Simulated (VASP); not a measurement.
# LiBr: molecular dynamics at constant energy

LiBr, Fm-3m (no. 225), 8 atoms in the cell. PBE, molecular dynamics; PAW potentials Br, Li (PBE set).

Ensemble: NVE; Starting temperature (K): 600.

## Input

INCAR:
```
GGA = PE
PREC = Normal
ENCUT = 220
EDIFF = 1E-6
NELMIN = 4
NELM = 60
ALGO = Normal
LREAL = Auto
LASPH = True
ISMEAR = 0
SIGMA = 0.05
ISYM = 0
LWAVE = False
LCHARG = False
IBRION = 0
NSW = 60
POTIM = 1.0
TEBEG = 600
ISIF = 2
RANDOM_SEED = 235513 0 0
MDALGO = 1
ANDERSEN_PROB = 0.0
KPAR = 2
```

KPOINTS:
```
k-points
0
Monkhorst-Pack
  2 2 2
```

POSCAR:
```
LiBr
1.0
    5.5013000000      0.0000000000      0.0000000000
    0.0000000000      5.5013000000      0.0000000000
    0.0000000000      0.0000000000      5.5013000000
Br Li
4 4
Direct
    0.5000000000      0.0000000000      0.0000000000
    0.5000000000      0.5000000000      0.5000000000
    0.0000000000      0.0000000000      0.5000000000
    0.0000000000      0.5000000000      0.0000000000
    0.0000000000      0.0000000000      0.0000000000
    0.0000000000      0.5000000000      0.5000000000
    0.5000000000      0.0000000000      0.5000000000
    0.5000000000      0.5000000000      0.0000000000
```

Commands:
```
cat potpaw_PBE.64/Br/POTCAR potpaw_PBE.64/Li/POTCAR > POTCAR
mpirun -np 2 vasp_std > vasp.out
```

## Result

- Rise of the mean potential energy above the start (meV/atom): 33.3
- Mean temperature (K): 306
- Electronic steps per ionic step after the first: 4.0

Course of the run:

| Time (fs) | Temperature (K) | Potential energy less the first (meV/atom) |
|---|---|---|
| 1 | 600 | 0.0 |
| 6 | 588 | 1.3 |
| 10 | 562 | 4.3 |
| 15 | 503 | 10.9 |
| 19 | 438 | 18.4 |
| 24 | 338 | 29.7 |
| 28 | 254 | 39.1 |
| 33 | 165 | 49.2 |
| 37 | 121 | 54.2 |
| 42 | 104 | 56.1 |
| 46 | 117 | 54.6 |
| 51 | 152 | 50.7 |
| 55 | 186 | 46.8 |
| 60 | 230 | 41.9 |

The mean temperature lies below the starting 600 K, since the atoms start on their sites and part of their kinetic energy turns into potential energy.

REPORT:
```
MDALGO =   1
         ANDERSEN_PROB =  0.00000000
               SCALING =       0
                 CNEXP =     9.000   14.000
           RANDOM_SEED =            235513                0                0

   original number of atomic DOF:         21
   number of independent constraints:      0
   number of active DOF:                  21

========================================
         MD step No.       1
========================================

  Atomic velocities initialized by STEP_tb

  >Energies
                    E_tot             E_pot             E_kin               EPS                ES
   e_b>   -0.25977970E+02   -0.26520865E+02    0.54289534E+00    0.00000000E+00    0.00000000E+00

  >Temperature
               T_sim     T_inst
   tmprt>    600.000    600.000

  >Thermostat, num. of collisions:                0

           RANDOM_SEED =            235513               96                0

[... steps left out ...]

========================================
         MD step No.      60
========================================

  >Energies
                    E_tot             E_pot             E_kin               EPS                ES
   e_b>   -0.25977972E+02   -0.26185713E+02    0.20774083E+00    0.00000000E+00    0.00000000E+00

  >Temperature
               T_sim     T_inst
   tmprt>    600.000    229.592

  >Thermostat, num. of collisions:                0

           RANDOM_SEED =            235513             2928                0
```

OSZICAR:
```
N       E                     dE             d eps       ncg     rms          rms(c)
DAV:   1     0.110185346828E+03    0.11019E+03   -0.80367E+03   184   0.614E+02
DAV:   2    -0.181782168332E+02   -0.12836E+03   -0.12494E+03   236   0.154E+02
DAV:   3    -0.265214844062E+02   -0.83433E+01   -0.83223E+01   208   0.453E+01
DAV:   4    -0.266018498412E+02   -0.80365E-01   -0.80347E-01   198   0.515E+00
DAV:   5    -0.266030603618E+02   -0.12105E-02   -0.12105E-02   203   0.606E-01    0.379E+00
DAV:   6    -0.264907975940E+02    0.11226E+00   -0.30025E-01   188   0.231E+00    0.252E+00
DAV:   7    -0.265118426548E+02   -0.21045E-01   -0.17791E-01   208   0.196E+00    0.853E-01
DAV:   8    -0.265203310323E+02   -0.84884E-02   -0.11466E-02   168   0.605E-01    0.795E-02
DAV:   9    -0.265207423112E+02   -0.41128E-03   -0.34654E-04   208   0.102E-01    0.400E-02
DAV:  10    -0.265208646643E+02   -0.12235E-03   -0.17268E-04   173   0.817E-02    0.130E-02
DAV:  11    -0.265208649911E+02   -0.32680E-06   -0.31404E-06   192   0.805E-03
      1 T=   600. E= -.25977970E+02 F= -.26520865E+02 E0= -.26520865E+02  EK= 0.54290E+00 SP= 0.00E+00 SK= 0.00E+00
[... left out ...]
     58 T=   212. E= -.25977976E+02 F= -.26170009E+02 E0= -.26170009E+02  EK= 0.19203E+00 SP= 0.00E+00 SK= 0.00E+00
     59 T=   221. E= -.25977974E+02 F= -.26177879E+02 E0= -.26177879E+02  EK= 0.19991E+00 SP= 0.00E+00 SK= 0.00E+00
[... last step whole ...]
       N       E                     dE             d eps       ncg     rms          rms(c)
DAV:   1    -0.261857129396E+02   -0.78340E-02   -0.35696E-08    84   0.279E-01    0.353E-04
DAV:   2    -0.261857130102E+02   -0.70664E-07   -0.37574E-07   144   0.325E-03    0.288E-04
DAV:   3    -0.261857130134E+02   -0.32251E-08   -0.32831E-08    89   0.118E-03    0.275E-04
DAV:   4    -0.261857130140E+02   -0.52933E-09   -0.54263E-09    84   0.386E-04
     60 T=   230. E= -.25977972E+02 F= -.26185713E+02 E0= -.26185713E+02  EK= 0.20774E+00 SP= 0.00E+00 SK= 0.00E+00
```

Limits: 60 fs of 8 atoms are too short for converged averages.

VASP 6.6.1 took 72 s on 2 cores (Intel Xeon Platinum 8559C (Emerald Rapids)), a shared host.
